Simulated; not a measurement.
# Band structure of La3Tl

```
La Tl
1.0
     5.06000    0.00000    0.00000
     0.00000    5.06000    0.00000
     0.00000    0.00000    5.06000
La Tl
3 1
Direct
  0.00000 0.50000 0.50000
  0.50000 0.00000 0.50000
  0.50000 0.50000 0.00000
  0.00000 0.00000 0.00000
```

Atom numbers follow the list: La1, La2, La3, Tl4.

Conventional cell: a = 5.060 Å, b = 5.060 Å, c = 5.060 Å, α = 90.00°, β = 90.00°, γ = 90.00°. La (atom 1) has 8 La at 3.58 Å and 4 Tl at 3.58 Å as nearest neighbours. Around Tl (atom 4) lie 12 La at 3.58 Å.

The cell is COD entry 1522573, as deposited and not checked against the literature; nothing was relaxed.

Spin–orbit coupling is left out, though it moves levels of the heavy atoms by tenths of an eV or more.

Method: DFT, PBE, all-electron LAPW, scalar-relativistic.

Sampling and basis: a Γ-centred 8×8×8 k mesh, Fermi–Dirac smearing of 0.08 eV, basis error target 0.5 meV/atom, no spin polarisation.

Points in fractions of the reciprocal vectors of this cell: Γ (0, 0, 0), X (0, 0.5, 0), M (0.5, 0.5, 0), R (0.5, 0.5, 0.5). The path joins them by straight lines in the order Γ–X–M–Γ–R–X–R–M; legs that retrace an earlier one aren't tabulated. Energies are in eV from the Fermi level.

**Question.** Metal or insulator at this level of theory?

**Answer.** No gap opens: metallic or semimetallic.

**Question.** Tabulate bands 57 to 64, counted from the lowest band of the run, along the path.

**Answer.** 
```tsv
k (1/Å)	point	band 57	band 58	band 59	band 60	band 61	band 62	band 63	band 64
0.00	Γ	-2.66	-0.82	-0.82	-0.82	-0.77	-0.77	0.83	0.83
0.16		-2.51	-0.96	-0.79	-0.77	-0.77	-0.63	0.66	0.78
0.31		-2.11	-1.54	-0.72	-0.70	-0.70	-0.22	0.66	0.76
0.47		-2.26	-1.52	-0.71	-0.71	-0.64	0.34	0.97	0.97
0.62	X	-2.53	-1.23	-0.74	-0.74	-0.60	0.69	1.10	1.11
0.78		-2.39	-1.12	-0.86	-0.85	-0.48	0.59	0.90	1.02
0.93		-2.01	-1.12	-1.08	-0.81	-0.15	0.29	0.58	1.05
1.09		-1.56	-1.35	-1.28	-0.39	0.03	0.31	0.39	1.04
1.24	M	-1.43	-1.36	-1.36	-0.06	-0.06	0.24	0.62	1.04
1.46		-1.63	-1.27	-1.26	-0.68	0.24	0.25	0.28	0.66
1.68		-1.77	-1.36	-1.10	-0.98	-0.27	-0.04	0.18	1.10
1.90		-2.37	-0.91	-0.87	-0.86	-0.65	-0.61	0.44	0.63
2.12	Γ	-2.66	-0.82	-0.82	-0.82	-0.77	-0.77	0.83	0.83
2.39		-2.25	-1.13	-0.79	-0.79	-0.57	-0.57	0.14	1.01
2.66		-2.10	-1.20	-0.71	-0.71	0.00	0.00	0.58	1.02
2.93		-1.55	-0.73	-0.73	-0.44	0.10	0.10	0.95	0.95
3.20	R	-1.06	-1.06	-1.06	0.30	0.30	0.30	1.22	1.35
3.41		-1.22	-1.14	-0.66	-0.12	-0.07	0.14	1.03	1.07
3.63		-1.66	-1.49	-0.71	-0.19	0.09	0.22	0.59	0.64
3.85		-2.26	-1.21	-1.06	-0.57	-0.31	0.59	0.70	0.91
4.07	X	-2.53	-1.23	-0.74	-0.74	-0.60	0.69	1.10	1.11
4.95	R	-1.06	-1.06	-1.06	0.30	0.30	0.30	1.22	1.35
5.11		-1.06	-1.06	-0.94	0.00	0.15	0.15	1.15	1.19
5.26		-1.14	-1.14	-0.63	-0.59	-0.04	-0.04	0.98	1.06
5.42		-1.29	-1.29	-1.20	-0.10	-0.07	-0.07	0.78	1.03
5.57	M	-1.43	-1.36	-1.36	-0.06	-0.06	0.24	0.62	1.04
```

The run behind this (4 atoms in its input) took 96 s on one thread (processor not recorded). The program was a development build.
